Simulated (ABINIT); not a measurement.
Wanted: the native input for an ABINIT 10.8.3 (patched build) run.

```yaml
Task: band structure
Functional: PBEsol
Potentials_or_basis: JTH PAW PBE v2.0
Cutoff: 626 eV
k_mesh: 10 × 10 × 9
Occupations: fermi-dirac, width 0.05 eV
Spin: collinear spin, ferromagnetic start
Starting_moments: "[3.0, 0.0, 0.0] μB"
Fine-grid_cutoff: 1224.51 eV
```

The system is CrB2.

```
Cr B
1.0
     2.97000    0.00000    0.00000
    -1.48500    2.57210    0.00000
     0.00000    0.00000    3.07000
Cr B
1 2
Direct
  0.00000 0.00000 0.00000
  0.66667 0.33333 0.50000
  0.33333 0.66667 0.50000
```

One way to write it, as run:

run.abi

```
# Datasets: ground state, then fixed potential
ndtset 2

# Pseudopotentials
pp_dirpath "./"
pseudos "Cr.GGA_PBE-JTH.xml, B.GGA_PBE-JTH.xml"

# Structure
acell 3*1.0
rprim
     5.6124865901     0.0000000000     0.0000000000
    -2.8062432951     4.8605559654     0.0000000000
     0.0000000000     0.0000000000     5.8014592026
ntypat 2
znucl 24 5
natom 3
typat 1 2 2
xred
     0.0000000000     0.0000000000     0.0000000000
     0.6666666667     0.3333333333     0.5000000000
     0.3333333333     0.6666666667     0.5000000000

# Plane-wave basis
ecut 23.0
pawecutdg 45.0
pawxcdev 0
pawovlp 30

# Exchange and correlation
ixc -116133

# Bands and occupations
occopt 3
tsmear 0.00183747

# Spin
nsppol 2
spinat
     0.0000000000     0.0000000000     3.0000000000
     0.0000000000     0.0000000000     0.0000000000
     0.0000000000     0.0000000000     0.0000000000

# SCF cycle
nstep 100

# Output
iomode 3
prtwf 0
prteig 0
prtebands 0
prtden1 1

# Dataset 1
kptopt1 1
ngkpt1 10 10 9
nshiftk1 1
shiftk1 0.0 0.0 0.0
nband1 15
tolvrs1 1.0e-9

# Dataset 2: bands along G-M-K-G-A-L-H-A
iscf2 -2
getden2 1
nband2 21
nbdbuf2 4
tolwfr2 1.0e-11
kptopt2 -7
ndivsm2 5
prteig2 1
kptbounds2
     0.0000000000     0.0000000000     0.0000000000
     0.5000000000     0.0000000000     0.0000000000
     0.3333333333     0.3333333333     0.0000000000
     0.0000000000     0.0000000000     0.0000000000
     0.0000000000     0.0000000000     0.5000000000
     0.5000000000     0.0000000000     0.5000000000
     0.3333333333     0.3333333333     0.5000000000
     0.0000000000     0.0000000000     0.5000000000
```

Potentials or basis: JTH PAW PBE v2.0.

Run with:

```sh
$ abinit run.abi > log 2>&1
```

Results of the run:

```
Pressure               : -11.1 GPa
Band gap on the k mesh : none (metal or under the smearing width)
Net moment             : 1.15 μB per cell
Site moments           : Cr +1.12; B -0.01 μB
```

Caveat: the PAW data sets were made with another functional, which shifts forces and pressure a little; a cell with one magnetic atom can't hold antiferromagnetic order, which such compounds often take; the atomic spheres overlap.

It took 5.4 min on 1 thread of AMD EPYC 7571, with other jobs on the host, peak memory 0.17 GiB.
